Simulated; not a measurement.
# GaSb (F-43m): settings compared

One crystal, GaSb, is run at these levels: RPBE, revPBE; tasks: band structure, single point, equation of state.

All numbers are computed with an electronic-structure code; they aren't measurements. Logs are shortened: lines on timing, memory, paths and dates and some standing lists are left out, and cuts for length are marked.

**Experimental background.**

From a printed reference work, data compilation, for a bulk crystal of GaSb at 4.2 K: band gap 0.811 eV (direct).

How close the calculation comes is told below.

## Step 1: The crystal as given

It takes space group F-43m (No. 216, cubic). The conventional cell has a = 6.118 Å, b = 6.118 Å, c = 6.118 Å, α = 90.00°, β = 90.00°, γ = 90.00°. Sb (site symmetry -43m) is surrounded by 4 Ga at 2.65 Å. Around Ga (site symmetry -43m) lie 4 Sb at 2.65 Å.

## Step 2: Band structure, RPBE

File input.yaml:

```yaml
crystal:
  lattice:
    - [0.0, 3.059, 3.059]
    - [3.059, 0.0, 3.059]
    - [3.059, 3.059, 0.0]
  atoms:
    - { symbol: Sb, position: [0.75, 0.75, 0.75] }
    - { symbol: Ga, position: [0.0, 0.0, 0.0] }
hamiltonian:
  xc: rpbe
  pseudopotentials: { kind: paw }
kpoints:
  mp_grid: { grid: [8, 8, 8] }
  band_path:
    path:
      - [[0.0, 0.0, 0.0], [0.5, 0.0, 0.5], [0.5, 0.25, 0.75], [0.375, 0.375, 0.75], [0.0, 0.0, 0.0], [0.5, 0.5, 0.5], [0.625, 0.25, 0.625], [0.5, 0.25, 0.75], [0.5, 0.5, 0.5], [0.375, 0.375, 0.75]]
      - [[0.625, 0.25, 0.625], [0.5, 0.0, 0.5]]
    npoints: 14
scf:
  occupations: { method: fermi_dirac, width: 0.05 }
  n_extra_bands: 6
output:
  forces: true
  stress: true
  eigenvalues: true
  fatbands: false
```

Potentials or basis: built-in PAW.

Launch:

```bash
$ dft run input.yaml --threads 2 --pin off --max-ram 5120MiB --backend cpu --events-out ev --progress --plain --runs-dir out
```

Log:

```text
Warning: RAYON_NUM_THREADS=2 ignored (pool sized by the plan → 2); use --threads N
scf.n_extra_bands = 6 over 14 filled bands (N_el = 28.0): the run solves 20 bands
Engine: dft, x86_64-unknown-linux-gnu
Pseudopotentials: kind: paw
Pseudopotential: Sb, paw, valence charge 15, recommended cutoff 420 eV (normal), Sb.paw
Pseudopotential: Ga, paw, valence charge 13, recommended cutoff 420 eV (normal), Ga.paw
Functional definition: RPBE
  parameter kappa = 0.804
  parameter beta = 0.06672455060314922
  exchange = rpbe_x(kappa = kappa, mu = beta*pi^2/3)
  correlation = pbe_c(beta = beta)
Crystal: 2 atoms, lattice volume = 57.249 Å³
Basis set: ecut = 420 eV, 1139 PW (Γ), exchange–correlation on 60×60×60 points (8 copies of the dense FFT grid, shifted against one another)
Bands: 20, of which v1, the nominal top of the filled ones, is band 14 counted from 1 (13 counted from 0)
Symmetry: 24 space group operations
Space group: F-43m (ITA 216), of the structure as read, at distance tolerance 3.9e-5 Å
k-points: 29 of 512 (time reversal used)
Non-local potential: Sb, projectors of the file, l = 0: 2, l = 1: 2, l = 2: 2, l = 3: 2
Non-local potential: Ga, projectors of the file, l = 0: 2, l = 1: 2, l = 2: 3, l = 3: 1
PAW form: soft (Blöchl's): semilocal exchange-correlation on the pseudo side does not see the compensation charge
PAW frozen core: Sb, regenerated for the run's functional, and the local potential with it (the file was generated under x = pbe(κ = 0.804, μ = 0.2195149727645171), c = pbe(β = 0.06672455060314922))
PAW frozen core: Ga, regenerated for the run's functional, and the local potential with it (the file was generated under x = pbe(κ = 0.804, μ = 0.2195149727645171), c = pbe(β = 0.06672455060314922))
PAW one-centre angular grid: Sb, 590 points (default); XC on 64 Gauss nodes
PAW one-centre angular grid: Ga, 590 points (default); XC on 64 Gauss nodes
Initial density: superposition of atomic densities (neutral atoms: chi_scale 0, normalization atom), corrected by the library's trained network
Initial wavefunctions: pseudopotential atomic-orbital guess
Functional: x = rpbe, c = pbe(β = 0.06672455060314922)
SCF iter   1: F=—  HF=-10282.115352 eV  |F-HF|=—  |Δ(HF+E_count)|=         —  Δρ=3.10e-3  dr2=2.06e-3  ethr=1.77e-3  ⟨swp⟩=6.3  Hψ=3076  notcnv=0
preconditioner: auto → none  [insulator: Δε(μ)=0.127 eV  Ē_g=16.161 eV  σ=0.050 eV  W_gap=0.51  n_scr=14 (ndim 8)  ℏωp=20.8 eV  f_vac=0.091  D(μ)=0.04/eV (n_scr^D=0)  ε∞_Penn≈2.7]
SCF iter   2: F=—  HF=-10282.113946 eV  |F-HF|=—  |Δ(HF+E_count)|=   1.41e-3  Δρ=8.52e-4  dr2=4.10e-4  ethr=7.36e-6  ⟨swp⟩=2.0  Hψ=1308  notcnv=0  defer=30
SCF iter   3: F=—  HF=-10282.113730 eV  |F-HF|=—  |Δ(HF+E_count)|=   2.15e-4  Δρ=4.87e-4  dr2=7.29e-5  ethr=1.46e-6  ⟨swp⟩=2.0  Hψ=800  notcnv=0  defer=30
SCF iter   4: F=—  HF=-10282.113766 eV  |F-HF|=—  |Δ(HF+E_count)|=   3.59e-5  Δρ=1.69e-4  dr2=7.89e-6  ethr=2.60e-7  ⟨swp⟩=2.0  Hψ=655  notcnv=0  defer=30
SCF iter   5: F=—  HF=-10282.113768 eV  |F-HF|=—  |Δ(HF+E_count)|=   1.16e-6  Δρ=5.86e-5  dr2=9.51e-7  ethr=2.82e-8  ⟨swp⟩=3.0  Hψ=800  notcnv=0  defer=30
SCF iter   6: F=-10282.113768 eV  HF=-10282.113768 eV  |F-HF|=5.35e-8  |Δ(HF+E_count)|=   5.64e-7  Δρ=5.89e-6  dr2=1.75e-8  ethr=3.57e-10  ⟨swp⟩=7.4  Hψ=3139  notcnv=0
SCF 1 converged in 6 iterations: F = -10282.113768 eV  dr2 = 1.75e-8
NSCF: frozen V_eff on 142 k-points
SCF converged after 6 iterations
Free energy (F): -10282.113768 eV
Harris-Foulkes:  -10282.113768 eV  (|F-HF|=5.35e-8)
Internal energy: -10282.113402 eV  (E = F + TS)
E sigma→0 (E₀):  -10282.113585 eV
Entropy (-TS):   -0.000366 eV (-0.183 meV/atom)
Fermi energy:    7.922808 eV
--- Per-component energies (eV) ---
  E_band       = -257.648216
  E_kinetic    = 322.729753
  E_local      = -3913.524375  (includes V_loc(G=0)·N_el)
  E_nonlocal   = 786.625059
  E_hartree    = 1802.962799
  E_xc         = -207.554210
  E_vxc        = -153.576092  (∫ρ·V_xc dr)
  E_paw        = -6579.299308  (= ΣΔE_a)
  E_vpaw       = -905.832393  (= ΣTr[D̂ρ^β])
  E_aug_tail   = -0.000092  (compensation charges beyond the density's cutoff)
  E_ewald      = -2493.919138
  E_core_change = -0.133891  (= ΣΔE_core)
  E_smearing   = -0.000366  (= −TS)
  E_closure    = 0.000000  (closes the sum)
  Σ components = -10282.113768   (vs F -10282.113768, Δ=0.00e0)
--- Forces (eV/Å), atoms counted from 1 ---
  atom   1  Sb     0.00000000    -0.00000000     0.00000000
  atom   2  Ga    -0.00000000     0.00000000     0.00000000
  max |Σ_I F_I| component: 3.70e-17 eV/Å
--- Stress (GPa, compression-positive) ---
        3.902745       0.000000      -0.000000
        0.000000       3.902745       0.000000
        0.000000       0.000000       3.902745
  P = ⅓ Tr σ = 3.9027 GPa (39.027 kbar)
--- Band table (eV; the first three rows and the last of 29) ---
  k-point 0: bands = ["-20.9562", "-20.9562", "-20.9562", "-20.9373", "-20.9373", "-7.1640", "-7.1640", "-7.1640", "-7.1148", "-7.1148", "-3.6247", "7.8199", "7.8199", "7.8199", "7.9527", "10.6221", "10.6221", "10.6221", "13.8483", "16.5415"]
  k-point 1: bands = ["-20.9561", "-20.9558", "-20.9558", "-20.9372", "-20.9372", "-7.1683", "-7.1621", "-7.1621", "-7.1150", "-7.1150", "-3.4648", "5.8511", "7.5682", "7.5682", "8.9149", "10.9680", "10.9680", "11.3038", "14.6446", "15.7280"]
  k-point 2: bands = ["-20.9559", "-20.9548", "-20.9548", "-20.9369", "-20.9369", "-7.1784", "-7.1579", "-7.1579", "-7.1154", "-7.1154", "-3.0097", "3.8339", "7.1212", "7.1212", "8.7038", "11.4891", "11.4891", "13.1143", "15.1995", "15.5089"]
  k-point 28: bands = ["-20.9556", "-20.9539", "-20.9503", "-20.9378", "-20.9354", "-7.2039", "-7.1454", "-7.1408", "-7.1206", "-7.1155", "-1.1354", "1.1856", "4.5014", "4.7238", "11.5485", "12.2418", "12.2871", "12.6620", "17.8435", "18.0928"]
```

Wall time 4.4 s (2 threads of Intel Xeon Platinum 8488C (Sapphire Rapids), shared host); peak memory 0.42 GiB.

What came out:

```
Free energy             : -10282.1138 eV
Pressure                : 3.9 GPa
Band gap on the k mesh  : 0.13 eV, direct
Band gap along the path : 0.13 eV, direct
```

Levels at the corners of the path, in eV from the valence-band top:
| point | band 11 | band 12 | band 13 | band 14 | band 15 | band 16 | band 17 | band 18 |
| --- | --- | --- | --- | --- | --- | --- | --- | --- |
| Γ | -11.44 | 0.00 | 0.00 | 0.00 | 0.13 | 2.80 | 2.80 | 2.80 |
| X | -9.00 | -6.77 | -2.56 | -2.56 | 0.99 | 1.36 | 8.76 | 8.76 |
| W | -8.96 | -6.63 | -3.32 | -3.10 | 3.73 | 4.42 | 4.47 | 4.84 |
| K | -9.06 | -6.59 | -3.58 | -2.18 | 1.49 | 3.95 | 6.69 | 6.85 |
| Γ | -11.44 | 0.00 | 0.00 | 0.00 | 0.13 | 2.80 | 2.80 | 2.80 |
| L | -9.82 | -6.32 | -1.15 | -1.15 | 0.49 | 3.79 | 3.79 | 6.65 |
| U | -9.06 | -6.59 | -3.58 | -2.18 | 1.49 | 3.95 | 6.69 | 6.85 |
| W | -8.96 | -6.63 | -3.32 | -3.10 | 3.73 | 4.42 | 4.47 | 4.84 |
| L | -9.82 | -6.32 | -1.15 | -1.15 | 0.49 | 3.79 | 3.79 | 6.65 |
| K | -9.06 | -6.59 | -3.58 | -2.18 | 1.49 | 3.95 | 6.69 | 6.85 |
| U | -9.06 | -6.59 | -3.58 | -2.18 | 1.49 | 3.95 | 6.69 | 6.85 |
| X | -9.00 | -6.77 | -2.56 | -2.56 | 0.99 | 1.36 | 8.76 | 8.76 |

Caveat: spin-orbit coupling is left out, which moves the levels of the heavy elements; the PAW data sets come from PBE, with cores solved anew for the run's functional, which leaves a small shift of forces and pressure.

## Step 3: Single point, revPBE, 26.91 Å³/atom (volume scaled by 0.94)

File input.yaml:

```yaml
crystal:
  lattice:
    - [0.0, 2.9965539066, 2.9965539066]
    - [2.9965539066, 0.0, 2.9965539066]
    - [2.9965539066, 2.9965539066, 0.0]
  atoms:
    - { symbol: Sb, position: [0.75, 0.75, 0.75] }
    - { symbol: Ga, position: [0.0, 0.0, 0.0] }
hamiltonian:
  xc: revpbe
  pseudopotentials: { kind: paw }
kpoints:
  mp_grid: { grid: [8, 8, 8] }
scf:
  occupations: { method: fermi_dirac, width: 0.05 }
output:
  forces: true
  stress: true
  eigenvalues: true
```

Potentials or basis: built-in PAW.

Launch:

```bash
$ dft run input.yaml --threads 2 --pin off --max-ram 5120MiB --backend cpu --events-out ev --progress --plain --runs-dir out
```

Wall time 1.6 s (2 threads of Intel Xeon Platinum 8488C (Sapphire Rapids), shared host); peak memory 0.41 GiB.

It converged, with:

```
Free energy            : -10277.8823 eV
Pressure               : 7.5 GPa
Band gap on the k mesh : 0.56 eV, direct
```

Caveat: spin-orbit coupling is left out, which moves the levels of the heavy elements; the PAW data sets come from PBE, with cores solved anew for the run's functional, which leaves a small shift of forces and pressure.

## Step 4: Single point, revPBE, 27.48 Å³/atom (volume scaled by 0.96)

Changes to input.yaml since step 3:

```diff
@@ -2,5 +2,5 @@
   lattice:
-    - [0.0, 2.9965539066, 2.9965539066]
-    - [2.9965539066, 0.0, 2.9965539066]
-    - [2.9965539066, 2.9965539066, 0.0]
+    - [0.0, 3.0176570942, 3.0176570942]
+    - [3.0176570942, 0.0, 3.0176570942]
+    - [3.0176570942, 3.0176570942, 0.0]
   atoms:
```

Launch:

```bash
$ dft run input.yaml --threads 2 --pin off --max-ram 5120MiB --backend cpu --events-out ev --progress --plain --runs-dir out
```

Wall time 1.4 s (2 threads of Intel Xeon Platinum 8488C (Sapphire Rapids), shared host); peak memory 0.4 GiB.

It converged, with:

| Property | Result |
| --- | --- |
| Free energy | -10277.9306 eV |
| Pressure | 6.0 GPa |
| Band gap on the k mesh | 0.40 eV, direct |

Caveat: spin-orbit coupling is left out, which moves the levels of the heavy elements; the PAW data sets come from PBE, with cores solved anew for the run's functional, which leaves a small shift of forces and pressure.

## Step 5: Single point, revPBE, 28.05 Å³/atom (volume scaled by 0.98)

Changes to input.yaml since step 4:

```diff
@@ -2,5 +2,5 @@
   lattice:
-    - [0.0, 3.0176570942, 3.0176570942]
-    - [3.0176570942, 0.0, 3.0176570942]
-    - [3.0176570942, 3.0176570942, 0.0]
+    - [0.0, 3.0384691801, 3.0384691801]
+    - [3.0384691801, 0.0, 3.0384691801]
+    - [3.0384691801, 3.0384691801, 0.0]
   atoms:
```

Launch:

```bash
$ dft run input.yaml --threads 2 --pin off --max-ram 5120MiB --backend cpu --events-out ev --progress --plain --runs-dir out
```

It took 1.2 s on 2 threads of Intel Xeon Platinum 8488C (Sapphire Rapids), shared host; peak memory 0.38 GiB.

It converged, with:

* Free energy: -10277.9687 eV
* Pressure: 4.7 GPa
* Band gap on the k mesh: 0.25 eV, direct

Caveat: spin-orbit coupling is left out, which moves the levels of the heavy elements; the PAW data sets come from PBE, with cores solved anew for the run's functional, which leaves a small shift of forces and pressure.

## Step 6: Single point, revPBE, 28.62 Å³/atom

Changes to input.yaml since step 5:

```diff
@@ -2,5 +2,5 @@
   lattice:
-    - [0.0, 3.0384691801, 3.0384691801]
-    - [3.0384691801, 0.0, 3.0384691801]
-    - [3.0384691801, 3.0384691801, 0.0]
+    - [0.0, 3.059, 3.059]
+    - [3.059, 0.0, 3.059]
+    - [3.059, 3.059, 0.0]
   atoms:
```

Potentials or basis: built-in PAW.

Launch:

```bash
$ dft run input.yaml --threads 2 --pin off --max-ram 5120MiB --backend cpu --events-out ev --progress --plain --runs-dir out
```

Run time: 1.3 s. Hardware: 2 threads of Intel Xeon Platinum 8488C (Sapphire Rapids), shared host; peak memory 0.41 GiB.

It converged, with:

```yaml
Free_energy: -10277.9976 eV
Pressure: 3.5 GPa
Band_gap_on_the_k_mesh: 0.11 eV, direct
```

Caveat: spin-orbit coupling is left out, which moves the levels of the heavy elements; the PAW data sets come from PBE, with cores solved anew for the run's functional, which leaves a small shift of forces and pressure.

## Step 7: Single point, revPBE, 29.20 Å³/atom (volume scaled by 1.02)

Changes to input.yaml since step 6:

```diff
@@ -2,5 +2,5 @@
   lattice:
-    - [0.0, 3.059, 3.059]
-    - [3.059, 0.0, 3.059]
-    - [3.059, 3.059, 0.0]
+    - [0.0, 3.0792588685, 3.0792588685]
+    - [3.0792588685, 0.0, 3.0792588685]
+    - [3.0792588685, 3.0792588685, 0.0]
   atoms:
@@ -19 +19,5 @@
   eigenvalues: true
+  write_density: true
+  write_potential: true
+  elf: true
+  volumetric_format: npy
```

Launch:

```bash
$ dft run input.yaml --threads 2 --pin off --max-ram 5120MiB --backend cpu --events-out ev --progress --plain --runs-dir out
```

It took 2 s on 2 threads of Intel Xeon Platinum 8488C (Sapphire Rapids), shared host; peak memory 0.42 GiB.

It converged, with:

```yaml
Free_energy: -10278.0185 eV
Pressure: 2.4 GPa
Band_gap_on_the_k_mesh: none (metal or under the smearing width)
```

Caveat: the PAW data sets come from PBE, with cores solved anew for the run's functional, which leaves a small shift of forces and pressure.

## Step 8: Single point, revPBE, 29.77 Å³/atom (volume scaled by 1.04)

Changes to input.yaml since step 7:

```diff
@@ -2,5 +2,5 @@
   lattice:
-    - [0.0, 3.0792588685, 3.0792588685]
-    - [3.0792588685, 0.0, 3.0792588685]
-    - [3.0792588685, 3.0792588685, 0.0]
+    - [0.0, 3.0992546163, 3.0992546163]
+    - [3.0992546163, 0.0, 3.0992546163]
+    - [3.0992546163, 3.0992546163, 0.0]
   atoms:
```

Launch:

```bash
$ dft run input.yaml --threads 2 --pin off --max-ram 5120MiB --backend cpu --events-out ev --progress --plain --runs-dir out
```

Run time: 2.1 s. Hardware: 2 threads of Intel Xeon Platinum 8488C (Sapphire Rapids), shared host; peak memory 0.42 GiB.

Results (log left out):

| Quantity | Value |
| --- | --- |
| Free energy | -10278.0322 eV |
| Pressure | 1.4 GPa |
| Band gap on the k mesh | none (metal or under the smearing width) |

Caveat: the PAW data sets come from PBE, with cores solved anew for the run's functional, which leaves a small shift of forces and pressure.

## Step 9: Single point, revPBE, 30.34 Å³/atom (volume scaled by 1.06)

Changes to input.yaml since step 8:

```diff
@@ -2,5 +2,5 @@
   lattice:
-    - [0.0, 3.0992546163, 3.0992546163]
-    - [3.0992546163, 0.0, 3.0992546163]
-    - [3.0992546163, 3.0992546163, 0.0]
+    - [0.0, 3.1189956238, 3.1189956238]
+    - [3.1189956238, 0.0, 3.1189956238]
+    - [3.1189956238, 3.1189956238, 0.0]
   atoms:
```

Potentials or basis: built-in PAW.

Launch:

```bash
$ dft run input.yaml --threads 2 --pin off --max-ram 5120MiB --backend cpu --events-out ev --progress --plain --runs-dir out
```

Run time: 2 s. Hardware: 2 threads of Intel Xeon Platinum 8488C (Sapphire Rapids), shared host; peak memory 0.4 GiB.

Results (log left out):

```yaml
Free_energy: -10278.0392 eV
Pressure: 0.6 GPa
Band_gap_on_the_k_mesh: none (metal or under the smearing width)
```

Caveat: the PAW data sets come from PBE, with cores solved anew for the run's functional, which leaves a small shift of forces and pressure.

## Step 10: Equation of state, revPBE

No new run: the results of the series are fitted here.

What came out:

```yaml
Equilibrium_volume: "30.76 Å³/atom (rough: see the caveat)"
Bulk_modulus: 40 GPa (rough)
```

Energy against volume, from the lowest point:
```
volume (Å³/atom)  energy (meV/atom)
          26.907              78.46
          27.480              54.32
          28.052              35.29
          28.625              20.82
          29.197              10.36
          29.770               3.52
          30.342               0.00
```

Caveat: the potentials were made for another functional, which shifts forces and pressure; the minimum lies near or beyond the end of the volumes run. Spin-orbit coupling is left out, which matters for the levels of Sb.

## Step 11: Against experiment

Step 2. Against the measured gap of GaSb, 0.811 eV (direct; 4.2 K; a printed reference work, data compilation), the calculated 0.13 eV is off by -0.68 eV. Spin-orbit coupling on Ga, Sb is left out. The value is that of RPBE, without temperature or zero-point motion. Semilocal functionals fall short of measured gaps as a rule.
